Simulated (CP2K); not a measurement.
AgRh in CP2K: convergence with smearing width

The system is AgRh.

```
CELL_PARAMETERS angstrom
2.77759 0.00000 0.00000
-1.38879 2.40546 0.00000
0.00000 0.00000 4.80860
ATOMIC_POSITIONS crystal
Ag 0.97271 0.99520 0.50345
Rh 0.67133 0.31452 0.99114
```

The cell comes from a database or a generator and needn't be the stable form of this composition.

The cell isn't the ideal one: atoms moved at random, drawn with an rms of 0.05 Å.

- Program: CP2K 2026.2
- Task: single point
- Functional: LDA
- Potentials or basis: GTH_POTENTIALS Ag GTH-PADE-q11, Rh GTH-PADE-q17; TZVP-MOLOPT-PBE-GTH basis
- Density cutoff: 6123 eV
- k mesh: 8 × 8 × 4
- Occupations: fermi-dirac, width 0.5 eV
- Spin: no spin polarisation

These are the settings of the first run; the series varies smearing width, with any setting tied to it.

Hardware: 1 thread of Arm Neoverse V2, on a shared host.

Question: The values tried are 0.5 eV, 0.3 eV, 0.2 eV, 0.1 eV, 0.05 eV, 0.025 eV, 0.01 eV, loosest first. From which on does the largest force stay within 0.005 eV/Å of the tightest run that finished?

Answer: From 0.2 eV on.

| smearing width | energy less the tightest run, at zero smearing (meV/atom) | pressure (GPa) | largest force (eV/Å) | SCF cycles | CPU time (s) | peak memory (GiB) |
| --- | --- | --- | --- | --- | --- | --- |
| 0.5 eV | -61.48 | -11.72 | 0.368 | 14 | 97 | 0.41 |
| 0.3 eV | -23.06 | -13.98 | 0.370 | 14 | 98 | 0.41 |
| 0.2 eV | -10.19 | -14.86 | 0.374 | 14 | 96 | 0.41 |
| 0.1 eV | -1.63 | -15.48 | 0.378 | 15 | 100 | 0.41 |
| 0.05 eV | 0.42 | -15.68 | 0.379 | 15 | 100 | 0.41 |
| 0.025 eV | 0.18 | -15.75 | 0.378 | 15 | 100 | 0.41 |
| 0.01 eV | 0.00 | -15.78 | 0.377 | 15 | 100 | 0.41 |

Against the tightest run, the energy stays within 1 meV/atom from 0.05 eV on; the pressure stays within 0.1 GPa from 0.05 eV on. Narrower smearing needs a denser k mesh, so at a fixed mesh the narrowest width isn't the most accurate. The tightest run that finished is the yardstick and may itself not be fully converged.

Caveat, for the tightest run too: the basis of atomic orbitals isn't converged, which shifts pressures, moduli and gaps.
